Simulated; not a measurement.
Crystal: RbCl.

```
CELL_PARAMETERS angstrom
3.93597 0.00000 0.00000
0.00000 3.93597 0.00000
0.00000 0.00000 3.93597
ATOMIC_POSITIONS crystal
Rb 0.00000 0.00000 0.00000
Cl 0.50000 0.50000 0.50000
```

Measurements of this composition are mostly on another form, of space group No. 225.

Base run:

- Program: an electronic-structure code
- Functional: r2SCAN
- Potentials or basis: built-in PAW
- Cutoff: 500 eV (not typed: the program's choice for these potentials)
- k mesh: 7 × 7 × 7
- Occupations: fermi-dirac, width 0.05 eV
- Spin: no spin polarisation

Its results: band gap on the k mesh 5.77 eV, indirect (least direct gap 5.84 eV); pressure -0.1 GPa.

Question: The run is repeated on the same cell with these changes: functional from r2SCAN to LDA; cutoff from 500 eV (not typed: the program's choice for these potentials) to 420 eV (not typed: the program's choice for these potentials). What comes out?

Answer: Band gap on the k mesh 4.55 eV, indirect (least direct gap 4.62 eV); pressure -2.3 GPa.

r2SCAN gives the wider gap, since meta-GGAs in the generalised Kohn-Sham scheme recover part of the derivative discontinuity.

Caveats: the PAW data sets come from PBE, with cores solved anew for the run's functional, which leaves a small shift of forces and pressure.

Wall-clock times with 2 atoms in the input: LDA band structure, 1.3 s; r2SCAN band structure, 2.8 s. They ran on 2 threads of Arm Neoverse V2. Launch command: `dft run input.yaml --threads 2 --pin off --max-ram 5632MiB --backend cpu --events-out ev --progress --plain --runs-dir out`. The times give a sense of scale, and aren't a controlled comparison. The hosts were shared, and the program was a development build.
